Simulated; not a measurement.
A run of the program is set up as follows.

Contents of input.yaml:

```yaml
crystal:
  lattice:
    - [3.49446173, 0.0, 0.0]
    - [0.0, 3.49446173, 0.0]
    - [0.0, 0.0, 6.11629389]
  atoms:
    - { symbol: Pt, position: [0.0, 0.5, 0.0] }
    - { symbol: Pt, position: [0.5, 0.0, 0.5] }
    - { symbol: S, position: [0.0, 0.0, 0.25] }
    - { symbol: S, position: [0.0, 0.0, 0.75] }
hamiltonian:
  xc: pbe
  pseudopotentials: { kind: paw }
kpoints:
  mp_grid: { grid: [8, 8, 5] }
scf:
  occupations: { method: fermi_dirac, width: 0.05 }
output:
  forces: true
  stress: true
  eigenvalues: true
  write_density: true
  write_potential: true
  elf: true
  volumetric_format: npy
relax:
  f_tol: 0.01
  max_steps: 40
  cell: { stress_tol: 0.05 }
```

Potentials or basis: built-in PAW.

The run is started by

```sh
$ dft run input.yaml --threads 2 --pin off --max-ram 5632MiB --backend cpu --events-out ev --progress --plain --runs-dir out
```

**Question.** Estimate the band gap on the k mesh.

**Answer.** 0.42 eV, direct.

**Question.** Predict the space group after relaxing (to 0.05 Å).

**Answer.** P4_2/mmc (No. 131).

Final structure:
```
Pt S
1.0
     3.53175    0.00000    0.00000
     0.00000    3.53175    0.00000
     0.00000    0.00000    6.11213
Pt S
2 2
Direct
  0.00000 0.50000 0.00000
  0.50000 0.00000 0.50000
  0.00000 0.00000 0.25000
  0.00000 0.00000 0.75000
```

Caveat: odd divisions of the mesh miss points on the zone boundary, where band edges often lie, so the gap on the mesh can be too wide; the plane-wave basis is chosen anew once the cell has moved, so the energies of steps on either side of that aren't comparable; spin-orbit coupling is left out, which moves the levels of the heavy elements. A k mesh can miss the band edges.
